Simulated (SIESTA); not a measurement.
# BaO under changes of volume

One of the cells (21.008 Å³/atom); the others are scaled copies at fixed shape and fractional positions:

```
Ba O
1.0
     3.81863    0.00000    0.00000
    -1.90932    3.30703    0.00000
     0.00000    0.00000    6.65420
Ba O
2 2
Direct
  0.66667 0.33333 0.75000
  0.33333 0.66667 0.25000
  0.00000 0.00000 0.00000
  0.00000 0.00000 0.50000
```

The cell comes from a database or a generator and needn't be the stable form of this composition.

- Program: SIESTA 5.4.2
- Functional: PBEsol
- Potentials or basis: PseudoDojo 0.4 standard (PBEsol files)
- Basis: DZP (energy shift 0.003 Ry; two zetas on semicore shells; d shell added on Ba)
- Grid cutoff: 800 Ry
- Energy shift: 0.003 Ry
- k mesh: 8 × 8 × 4
- Occupations: fermi-dirac, width 0.05 eV
- Spin: no spin polarisation

| volume (Å³/atom) | energy over the lowest point (meV/atom) | pressure (GPa) | gap on the mesh (eV) |
| --- | --- | --- | --- |
| 19.747 | ? | ? | ? |
| 20.168 | 0.00 | 0.1 | 2.23 |
| 20.588 | 1.91 | -1.5 | 2.22 |
| 21.008 | 7.83 | -3.0 | 2.22 |
| 21.428 | 17.37 | -4.3 | 2.21 |
| 21.848 | 30.15 | -5.4 | 2.21 |
| 22.268 | 45.79 | -6.5 | 2.20 |

Task: What does the run at 19.747 Å³/atom give?

Result: Energy over the lowest point 2.61 meV/atom; pressure 1.9 GPa; gap on the mesh 2.23 eV.

Worked out: A Birch-Murnaghan fit of order 3 (a polynomial in V^(-2/3)) to the other rows has its minimum at 20.19 Å³/atom with B0 = V·E''(V) = 82 GPa and B' = 4.4 at fixed shape and positions, which overstates the stiffness. It gives 2.62 meV/atom at 19.747 Å³/atom, against the run's 2.61, and -dE/dV = 1.9 GPa, against 1.9. A straight line through the other rows of the gap, of slope -0.274 eV per unit of ln V, extrapolates to 2.23 eV, against the run's 2.23.

Energies are extrapolated to zero smearing.

Caveats: this set's barium file shifts pressures by up to 1 GPa against other sets; spin-orbit coupling is left out, which moves the levels of the heavy elements; the basis of atomic orbitals isn't converged, which shifts pressures, moduli and gaps.

A mesh can miss the band edges.

Time and hardware: 7 timed runs behind this (PBEsol single point; inputs of 4 atoms) took 61 to 74 s of wall time each (median 68 s), on one thread of Arm Neoverse V2. Launch command of the longest: `siesta < BaO.fdf > BaO.out 2>&1`. The hosts were shared, so the times are rough.
